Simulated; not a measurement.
# Field gradients along an isostructural series (P6_3/m)

Computed with an electronic-structure code: DFT, r2SCAN, plane waves and PAW, scalar-relativistic, 500 eV cutoff. The cells come from the COD and the Materials Project (computed, not necessarily observed phases), with the atoms as given or relaxed (PBE, cell held). Calculated pressures reach 5 GPa in size and forces 0.4 eV/Å in them. Spin–orbit coupling is left out. All compounds take space group P6_3/m with the same Wyckoff sites and nearly the same cell shape, and differ in the element M (Ti, Sn, Zr). Sites are named by their Wyckoff letter. V_zz in 10²¹ V/m².

| M | compound | source | cell edges (Å) | first shell of Si on h | Si on h: V_zz (η) | O on i: V_zz (η) | K on f: V_zz (η) |
| --- | --- | --- | --- | --- | --- | --- | --- |
| Ti | K2TiSi3O9 | MP | 6.870, 10.079 | 4 O at 1.62–1.67 Å | ? | ? | ? |
| Sn | K2Si3SnO9 | COD, relaxed | 6.860, 10.120 | 4 O at 1.61–1.67 Å | 3.15 (0.93) | 7.77 (0.41) | 3.32 (0.00) |
| Zr | K2ZrSi3O9 | MP | 7.030, 10.364 | 4 O at 1.62–1.67 Å | 3.12 (0.95) | 5.24 (0.10) | 2.58 (0.00) |

Q: Estimate the values withheld for K2TiSi3O9.

A: Si on h: 3.29 (0.93); O on i: 5.79 (0.14); K on f: 2.74 (0.00). Where η is near 1 the sign of V_zz means little.

Timing: 3 timed runs behind this (inputs of 30 atoms) took 63 to 76 s of wall time each, on one thread of Arm Neoverse V2 or Intel Xeon Platinum 8488C (Sapphire Rapids). Launch command of the longest: `dft run input.yaml --threads 1 --pin off --max-ram 3072MiB --backend cpu --events-out ev --progress --plain --runs-dir out`. The hosts were shared, and the program was a development build.
